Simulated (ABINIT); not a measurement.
The system is CuO (Tenorite).

```
Cu O
1.0
     2.34185   -1.71130    0.00000
     2.34185    1.71130    0.00000
    -0.85003    0.00000    5.05787
Cu O
2 2
Direct
  0.50000 0.00000 0.50000
  0.00000 0.50000 0.00000
  0.41840 0.58160 0.75000
  0.58160 0.41840 0.25000
```

| Property | Result |
| --- | --- |
| Program | ABINIT 10.8.3 (patched build) |
| Task | single point |
| Functional | PBE |
| Potentials or basis | JTH PAW PBE v2.0 |
| Cutoff | 707 eV |
| k mesh | 10 × 10 × 5 |
| Occupations | fermi-dirac, width 0.05 eV |
| Spin | no spin polarisation |

On this cell: pressure 5.5 GPa; largest force 0.251 eV/Å; band gap on the k mesh none (metal or under the smearing width).

The same run follows on a disturbed copy (atoms moved at random, drawn with an rms of 0.05 Å):

```
CELL_PARAMETERS angstrom
2.34185 -1.71130 0.00000
2.34185 1.71130 0.00000
-0.85003 0.00000 5.05787
ATOMIC_POSITIONS crystal
Cu 0.50631 0.99109 0.50005
Cu 0.99695 0.51187 0.00777
O 0.41258 0.58217 0.75430
O 0.57936 0.40935 0.25162
```

**Question.** What does the disturbed cell give?

**Answer.** The energy (extrapolated to zero smearing) moves by +4.9 meV/atom; pressure 5.3 GPa; largest force 0.430 eV/Å; band gap on the k mesh none (metal or under the smearing width).

Forces on the atoms (eV/Å):
```
Cu  -0.044  0.145  0.403
Cu  -0.190  0.020 -0.342
O    0.093 -0.378 -0.112
O    0.140  0.213  0.051
```

Stress tensor (GPa, compression positive):
```
 5.29 -0.21 -1.54
-0.21  6.36 -0.49
-1.54 -0.49  4.24
```

Caveats: the run has no spin polarisation; semilocal functionals often make such compounds metallic where correlation or magnetic order opens a gap, which also shifts bond lengths.

Of two timed runs behind this (PBE single point; inputs of 4 atoms), the shorter needed 5.8 min of wall time and the longer 12 min, on one thread of Arm Neoverse V2. Launch command: `abinit run.abi > log 2>&1`. The hosts were shared with other jobs.
